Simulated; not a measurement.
Crystal: NaBi.

```
Bi Na
1.0
     3.40520    0.00000    0.00000
     0.00000    3.40520    0.00000
     0.00000    0.00000    4.86714
Bi Na
1 1
Direct
  0.00000 0.00000 0.00000
  0.50000 0.50000 0.50000
```

The cell is a database's computed one.

Base run:

| Item | Value |
| --- | --- |
| Program | unnamed code |
| Functional | r2SCAN |
| Potentials or basis | built-in PAW |
| Cutoff | 500 eV (not typed: the program's choice for these potentials) |
| k mesh | 8 × 8 × 6 |
| Occupations | fermi-dirac, width 0.05 eV |
| Spin | no spin polarisation |

Its results: band gap on the k mesh none (metal or under the smearing width); pressure 0.0 GPa.

**Question.** After a change of settings the same cell gave: band gap on the k mesh none (metal or under the smearing width); pressure 1.9 GPa. Which change was it?
A. k mesh from 8 × 8 × 6 to 6 × 6 × 5; spin from no spin polarisation to spin-orbit coupling, no magnetisation; potential files from those of the base run to others of the same set
B. functional from r2SCAN to PBE; cutoff from 500 eV (not typed: the program's choice for these potentials) to 420 eV (not typed: the program's choice for these potentials); occupations from fermi-dirac, width 0.05 eV to gaussian, width 0.023 eV
C. functional from r2SCAN to revPBE; cutoff from 500 eV (not typed: the program's choice for these potentials) to 420 eV (not typed: the program's choice for these potentials)

**Answer.** C.

Caveats: spin-orbit coupling is left out, which moves the levels of the heavy elements; the PAW data sets come from PBE, with cores solved anew for the run's functional, which leaves a small shift of forces and pressure.

Timing: 15 timed runs behind this (inputs of 2 atoms) needed 2.5 to 67 s of wall time each (median 3.2 s), on 2 threads of Intel Xeon at 2.5 GHz (Skylake/Cascade Lake). Of these: PBE single point (11 runs), 2.5 to 3.6 s each; revPBE band structure, 5.8 s; r2SCAN band structure, 14 s; r2SCAN band structure with spin-orbit coupling, 67 s. The times give a sense of scale, and aren't a controlled comparison. The hosts were shared with other jobs. The program was a development build.
